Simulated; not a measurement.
# BaAgAs: do energies and stresses tell the same story?

Computed with DFT PBE, scalar-relativistic, plane waves, PAW.

Plane waves to 420 eV, a k mesh through Γ of 9×9×4 on the computed 6-atom cell and Gaussian smearing (0.10 eV); no spin polarisation.

Relaxed cell: P6_3/mmc, a = 4.655 Å, b = 4.655 Å, c = 9.065 Å, α = 90.00°, β = 90.00°, γ = 120.00°, 6 atoms in the primitive cell. Whether it is the stable form of this composition wasn't checked.

Energies at zero smearing and pressures from the stress tensor, at volumes with shape and atoms relaxed:
| V (Å³/atom) | E − E(first) (meV/atom) | P (GPa) |
| --- | --- | --- |
| 24.948 | 0.00 | 7.24 |
| 25.799 | -32.21 | 4.98 |
| 26.649 | -53.33 | 3.04 |
| 27.500 | -65.00 | 1.39 |
| 28.350 | -68.56 | -0.02 |
| 29.201 | -65.17 | -1.22 |
| 30.051 | -55.84 | -2.25 |
| 31.185 | -35.71 | -3.39 |

Question: Check P = −dE/dV between neighbouring volumes, and get the bulk modulus from the pressures alone.

Answer: With 1 eV/Å³ = 160.2 GPa:
| middle V (Å³/atom) | −ΔE/ΔV (GPa) | mean P (GPa) |
| --- | --- | --- |
| 25.373 | 6.067 | 6.109 |
| 26.224 | 3.979 | 4.010 |
| 27.074 | 2.198 | 2.218 |
| 27.925 | 0.672 | 0.684 |
| 28.775 | -0.638 | -0.624 |
| 29.626 | -1.758 | -1.739 |
| 30.618 | -2.845 | -2.821 |

The two differ by 0.04 GPa at most. The mean of two end pressures misses the average over a step by about ΔV² P″/12, up to 0.03 GPa here; with that taken off 0.01 GPa remains. Around V = 28.350 Å³/atom, the two neighbours give B = −V ΔP/ΔV = 28.350 × 2.62 / 1.701 = 43.6 GPa, against B0 = 43.5 GPa from the Birch–Murnaghan fit of the energies.

Cost: 9 runs of about 12 core-minutes in all, on Arm Neoverse V1 (shared hosts).